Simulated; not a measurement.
H2S on the (111) surface of Rh, space group Fm-3m (No. 225) (top face towards +c; held atoms: 1, 2, 3, 4), one molecule per 25.4 Å². Starting structure (heteroatom down, lowest atom S over a bridge Rh-Rh site; the molecule's atoms stand last):

```
CELL_PARAMETERS angstrom
5.41634 0.00000 0.00000
-2.70817 4.69069 0.00000
0.00000 0.00000 23.39912
ATOMIC_POSITIONS crystal
Rh 0.33333 0.16667 0.34189
Rh 0.33333 0.66667 0.34189
Rh 0.83333 0.16667 0.34189
Rh 0.83333 0.66667 0.34189
Rh 0.66667 0.33333 0.43385
Rh 0.66667 0.83333 0.43385
Rh 0.16667 0.33333 0.43385
Rh 0.16667 0.83333 0.43385
Rh 0.00000 0.50000 0.52579
Rh 0.00000 0.00000 0.52579
Rh 0.50000 0.50000 0.52579
Rh 0.50000 0.00000 0.52579
S 0.50000 0.75000 0.63947
H 0.54667 0.95599 0.68121
H 0.45333 0.54401 0.68121
```

Level of theory: DFT PBE, scalar-relativistic, plane waves, PAW. Cutoff 420 eV; k points 4×4×1 on the computed 15-atom cell (Γ-centred); Gaussian smearing, width 0.10 eV; no spin polarisation. The cell repeats along c with a dipole correction in the vacuum.

E_ads is per molecule, from the clean relaxed slab and the free relaxed molecule; negative means bound; no zero-point or thermal terms, forces under 0.04 eV/Å, and the free molecule is spin-polarised where open-shell. Heights count from the highest slab atom.

Problem. What does it relax to?

Solution. E_ads = -0.72 eV; the molecule stays whole. Final structure after 23 steps:

```
Rh S H
1.0
     5.41634    0.00000    0.00000
    -2.70817    4.69069    0.00000
     0.00000    0.00000   23.39912
Rh S H
12 1 2
Direct
  0.33333 0.16667 0.34189
  0.33333 0.66667 0.34189
  0.83333 0.16667 0.34189
  0.83333 0.66667 0.34189
  0.66549 0.33065 0.43461
  0.66542 0.83431 0.43465
  0.16674 0.33303 0.43326
  0.16895 0.83392 0.43454
  0.00067 0.49869 0.52520
  0.00118 0.00078 0.52525
  0.49895 0.49855 0.52534
  0.49976 0.99955 0.53202
  0.50821 0.99000 0.63004
  0.56374 0.25521 0.64692
  0.22894 0.87396 0.64626
```

Each end is the local minimum that its start leads to. This functional has no dispersion correction, so weak binding is underestimated.

Wall time of the runs, where recorded: PBE cell relaxation, 2.7 s on 4 threads; PBE single point (3 runs, 3 to 15 atoms), 1.7 to 21 s each on 4 threads; PBE relaxation (5 runs, 3 to 15 atoms), 30 s to 13 min each on 1 to 4 threads. They ran on Arm Neoverse V2 (where recorded). Launch command of the longest: `dft run input.yaml --threads 4 --pin off --max-ram 12288MiB --backend cpu --events-out ev --progress --plain --runs-dir out`. The times give a sense of scale, and aren't a controlled comparison. Some hosts were shared, so the times are rough. The program was a development build.
